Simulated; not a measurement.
# Deforming AlP

```
Al P
1.0
     0.00000    2.72550    2.72550
     2.72550    0.00000    2.72550
     2.72550    2.72550    0.00000
Al P
1 1
Direct
  0.00000 0.00000 0.00000
  0.75000 0.75000 0.75000
```

Atom numbers follow the list: Al1, P2.

The cell is COD entry 9008831, as deposited and not checked against the literature; nothing was relaxed. It is an old determination, and later ones may differ.

All numbers below come from an electronic-structure code, DFT, PBE, all-electron LAPW, scalar-relativistic.

Numerical set-up: a Γ-centred 13×13×13 k mesh, Fermi–Dirac smearing of 0.03 eV, basis error target 0.25 meV/atom, no spin polarisation.

The unchanged cell is at 2.68 GPa.

Semilocal functionals give too small gaps.

x, y and z are the Cartesian axes of the cell as listed; fractional coordinates follow a strain, and an engineering shear is twice the off-diagonal strain component.

**Question.** One change gave: energy change +2 meV/atom; stress change (xx, yy, zz, yz, xz, xy) -0.63, -0.63, 1.15, 0.00, 0.00, 0.00 GPa, compression positive; gap on the k mesh 1.61 → 1.42 eV. Which change was it?
A. z strained by +2 % at fixed volume
B. z strained by -2 % at fixed volume
C. atom 1 (Al) moved by (0.0566, 0.0566, 0.0000) Å

**Answer.** B. For z strained by +2 % at fixed volume: energy change +2 meV/atom; stress change (xx, yy, zz, yz, xz, xy) 0.63, 0.63, -1.37, 0.00, 0.00, 0.00 GPa, compression positive; gap on the k mesh 1.61 → 1.51 eV. For atom 1 (Al) moved by (0.0566, 0.0566, 0.0000) Å: energy change +17 meV/atom; stress change (xx, yy, zz, yz, xz, xy) 0.17, 0.17, 0.35, -2.01, -2.01, 0.27 GPa, compression positive; change of the force on Al1 (-0.589, -0.589, 0.102) eV/Å; gap on the k mesh 1.61 → 1.38 eV.

**Question.** What force constant does this one finite step give for Al1 along its displacement (all its periodic images move with it)?

**Answer.** k = −ΔF·u/|u|² = 10.42 eV/Å², so the force pulls the atom back.

Timing: 4 timed runs behind this (inputs of 2 atoms) needed 12 s to 2.6 min of wall time each, on one thread (processor not recorded). The program was a development build.
